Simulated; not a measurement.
This session for a test of the smearing width of GdRh, space group Pm-3m with the Python package of the program (0.2.0) holds a mistake.

The cells in order, each with its output:

**Cell 1**
```python
import dft as az
from tabulate import tabulate
```

**Cell 2**
```python
gdrh = (
    az.Lattice.from_parameters(3.435, 3.435, 3.435, alpha=90.0, beta=90.0, gamma=90.0)
    .atom("Gd", [0.0, 0.0, 0.0])
    .atom("Rh", [0.5, 0.5, 0.5])
    .moments(Gd=7)
)

gdrh.resolved().tree()["lattice"]
```
Output:
```text
((3.435, 0.0, 0.0), (2.103330877535579e-16, 3.435, 0.0),
 (2.103330877535579e-16, 2.103330877535579e-16, 3.435))
```

**Cell 3**
```python
model = (
    gdrh.calculation()
    .functional("PBEsol", dispersion="d3bjatm")
    .kpoints(6, 6, 6)
    .basis(35 * az.Ry)
    .spin("collinear")
)
```

**Cell 4**
```python
rows = []
for value in [0.3, 0.2, 0.1, 0.05]:
    summary = model.occupations("gaussian", width=value).run().report
    rows.append((value, summary["free_energy_ev"] / len(summary["lattice"]["sites"]), summary["n_iterations"], sum(summary["stress_gpa"][i][i] for i in range(3)) / 3, summary["magnetization_mub"], summary["n_kpoints"]))
```
Output:
```text
Traceback (most recent call last):
  File "<cell 4>", line 4, in <module>
    rows.append((value, summary["free_energy_ev"] / len(summary["lattice"]["sites"]), summary["n_iterations"], sum(summary["stress_gpa"][i][i] for i in range(3)) / 3, summary["magnetization_mub"], summary["n_kpoints"]))
                                                                                                               ~~~^^^^^^^^^^^^^^^^^^^^^^^^^^^^^^^^^^^^^^^^^^^^^^^
  File "<cell 4>", line 4, in <genexpr>
    rows.append((value, summary["free_energy_ev"] / len(summary["lattice"]["sites"]), summary["n_iterations"], sum(summary["stress_gpa"][i][i] for i in range(3)) / 3, summary["magnetization_mub"], summary["n_kpoints"]))
                                                                                                                   ~~~~~~~^^^^^^^^^^^^^^
KeyError: 'stress_gpa'
```

What is wrong, and how is it mended?

The fault: the script reads a product that it never asked for. The change:

```diff
--- before
+++ after
@@
     .spin("collinear")
+    .stress()
 )
```

Notebook, run cell by cell (the value of a cell's last expression is shown):

(earlier cells as before)

**Cell 3**
```python
model = (
    gdrh.calculation()
    .functional("PBEsol", dispersion="d3bjatm")
    .kpoints(6, 6, 6)
    .basis(35 * az.Ry)
    .spin("collinear")
    .stress()
)
```

**Cell 4**
```python
rows = []
for value in [0.3, 0.2, 0.1, 0.05]:
    summary = model.occupations("gaussian", width=value).run().report
    rows.append((value, summary["free_energy_ev"] / len(summary["lattice"]["sites"]), summary["n_iterations"], sum(summary["stress_gpa"][i][i] for i in range(3)) / 3, summary["magnetization_mub"], summary["n_kpoints"]))
```

**Cell 5**
```python
print(tabulate(rows, headers=["width (eV)", "F/atom (eV)", "iterations", "P (GPa)", "moment (muB)", "k-points"], floatfmt=".4f", tablefmt="grid"))
```
Output:
```text
+--------------+---------------+--------------+-----------+----------------+------------+
|   width (eV) |   F/atom (eV) |   iterations |   P (GPa) |   moment (muB) |   k-points |
+==============+===============+==============+===========+================+============+
|       0.3000 |    -7784.6289 |           11 |   -6.7774 |         7.0120 |         20 |
+--------------+---------------+--------------+-----------+----------------+------------+
|       0.2000 |    -7784.6173 |           12 |   -6.8867 |         6.9742 |         20 |
+--------------+---------------+--------------+-----------+----------------+------------+
|       0.1000 |    -7784.6085 |           11 |   -6.9522 |         6.8834 |         20 |
+--------------+---------------+--------------+-----------+----------------+------------+
|       0.0500 |    -7784.6060 |           11 |   -6.9410 |         6.7760 |         20 |
+--------------+---------------+--------------+-----------+----------------+------------+
```

**Cell 6**
```python
for row in rows[:-1]:
    shift = 1000 * (row[1] - rows[-1][1])
    print(f"{row[0]}: {shift:+.2f} meV/atom" + ("  (within 5 meV)" if abs(shift) < 5 else ""))
```
Output:
```text
0.3: -22.88 meV/atom
0.2: -11.30 meV/atom
0.1: -2.50 meV/atom  (within 5 meV)
```

What to keep in mind:
- Open f shells: without a Hubbard U, without spin-orbit coupling; the state reached hangs on the start and needn't be the lowest.
- Dispersion corrections can be off by several per cent in the lattices of metals, and by several GPa in the pressure at a fixed cell.
- The mesh is modest for a metal, so energies can be off by several to tens of meV an atom and pressures by half a GPa or more; differences at equal mesh fare better.
- The overall sign of a collinear moment is arbitrary, and semilocal functionals can give small moments to compounds that are paramagnetic.
- The free energy holds a sizeable smearing term, which stands for no physical temperature.
- The narrowest width needs the finest mesh, so the last row is no converged reference.
- Pressure is positive in compression.
- At these settings the cell as given stands under about -7 GPa, so it isn't at this functional's equilibrium volume.
- The starting cell is as deposited in a crystallographic database; the results hold for this polymorph, which needn't be the stable one.
- Timing: 27 s on 1 thread of Arm Neoverse V1 (shared host), peak memory 0.44 GiB.

(Lines on the test bed's own set-up are left out of the output.)
